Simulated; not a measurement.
## TiPd under changes of volume

One of the cells (16.079 Å³/atom); the others are scaled copies at fixed shape and fractional positions:

```
CELL_PARAMETERS angstrom
3.18000 0.00000 0.00000
0.00000 3.18000 0.00000
0.00000 0.00000 3.18000
ATOMIC_POSITIONS crystal
Pd 0.00000 0.00000 0.00000
Ti 0.50000 0.50000 0.50000
```

| Item | Value |
| --- | --- |
| Program | unnamed code |
| Functional | PBE |
| Potentials or basis | all-electron LAPW, scalar-relativistic |
| Cutoff | 272 eV (chosen from the basis error) |
| Basis error allowed | 0.0005 eV/atom |
| k mesh | 8 × 8 × 8 |
| Occupations | fermi-dirac, width 0.05 eV |
| Spin | no spin polarisation |

```tsv
volume (Å³/atom)	energy over the lowest point (meV/atom)	pressure (GPa)
15.114	27.29	10.2
15.436	10.92	6.2
15.757	?	?
16.079	0.00	-0.5
16.400	3.95	-3.3
16.722	13.28	-5.9
17.043	27.44	-8.1
```

What does the run at 15.757 Å³/atom give?

Energy over the lowest point 2.08 meV/atom; pressure 2.7 GPa.

Worked out: A Birch-Murnaghan fit of order 3 (a polynomial in V^(-2/3)) to the other rows has its minimum at 16.02 Å³/atom with B0 = V·E''(V) = 152 GPa and B' = 4.5. It gives 2.11 meV/atom at 15.757 Å³/atom, against the run's 2.08, and -dE/dV = 2.7 GPa, against 2.7.

Energies are extrapolated to zero smearing.

Time and hardware: 7 timed runs behind this (PBE single point; inputs of 2 atoms) took 12 to 13 s of wall time each (median 12 s), on one thread of Arm Neoverse V1. Launch command: `dft run input.yaml --threads 1 --pin off --max-ram 3072MiB --backend cpu --events-out ev --progress --plain --runs-dir out`. The hosts were shared with other jobs. The program was a development build.
